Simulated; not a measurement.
Cd₂TeSe: opening a crack plane

Cd₂TeSe, P-4m2, a = 4.536 Å, c = 6.394 Å. The structure is a Materials Project entry; whether it is the stable form wasn't checked. The program: PBE, PAW, 420 eV, Γ-centred 7×7×3 mesh on 8 atoms, Gaussian smearing 0.05 eV; no spin polarisation. One cut on (001) per cell of 8 atoms is opened rigidly by x, between planes of Cd and Se that stand 1.49 Å apart; y is the energy per area (20.579 Å², 1 eV/Å² = 16.02 J/m²).

| x (Å) | y (J/m²) |
| --- | --- |
| 0.00 | 0.000 |
| 0.25 | ? |
| 0.50 | 0.259 |
| 0.75 | 0.518 |
| 1.00 | 0.807 |
| 1.50 | 1.369 |
| 2.00 | 1.787 |
| 3.00 | 2.153 |
| 4.50 | 2.277 |
| 6.00 | 2.308 |

Q: Fit the universal binding curve y = W[1 − (1 + x/l) e^(−x/l)] to the other rows, give the peak stress, and predict the missing value.

A: Least squares gives W = 2.35 J/m² and l = 0.781 Å. The stress dy/dx peaks at x = l with W/(e l) = 11.1 GPa, for rigid faces. At x = 0.25: x/l = 0.320, y = 0.098 J/m². The run gave 0.072 J/m², so the fit is 0.026 J/m² too high, within the rms miss on the fitted rows (0.053 J/m²): the form describes this series only roughly.

Cost: 12 runs of about 12 core-minutes in all, on AMD EPYC 7B13 (Zen 3) (shared hosts).